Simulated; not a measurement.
**Two-dimensional strain map in HgF$_{2}$**

Computed with DFT LDA, scalar-relativistic, plane waves, PAW. Cutoff 420 eV, Γ-centred 8×8×8 k-points, Gaussian smearing of 0.05 eV. Spin–orbit coupling is left out, which can shift energies with elements as heavy as these. No spin polarisation. Energies are free energies at this smearing, counted from the undisturbed cell; pressure is positive in compression.

The starting cell (as given, not relaxed at this level; it stands at -5.0 GPa, and it needn't be the usual structure):

```
Hg F
1.0
     0.00000    2.77000    2.77000
     2.77000    0.00000    2.77000
     2.77000    2.77000    0.00000
Hg F
1 2
Direct
  0.00000 0.00000 0.00000
  0.25000 0.25000 0.25000
  0.75000 0.75000 0.75000
```

The cell is strained by p along both x and y and by q along z, fractional coordinates fixed. Points are written (p, q).

Energy above the undisturbed cell in meV/atom (a dash: not computed):

```
 p \ q  -0.080  -0.040  0.000  0.040  0.080
-0.080   242.5   143.6   82.1      ?      ?
-0.040    71.0    19.9   -1.1    3.7   30.6
 0.000    11.5    -6.7    0.0   27.7      ?
 0.040    34.9       ?   63.4  105.5  162.0
 0.080   118.0   135.4  171.3  221.9  284.3
```

Problem. Fill in the withheld energies.

Solution. (-0.080, 0.040): 53.3; (-0.080, 0.080): 52.6; (0.000, 0.080): 72.8; (0.040, -0.040): 38.6.

Cost: 25 of the runs behind this (LDA single point; inputs of 3 atoms) needed 1.4 to 3.4 s of wall time each (median 2.8 s), on one thread of Arm Neoverse V1 (where recorded). Launch command of the longest: `dft run input.yaml --threads 1 --pin off --max-ram 1228MiB --backend cpu --events-out ev --progress --plain --runs-dir out`. Some hosts were shared with other jobs. The program was a development build.
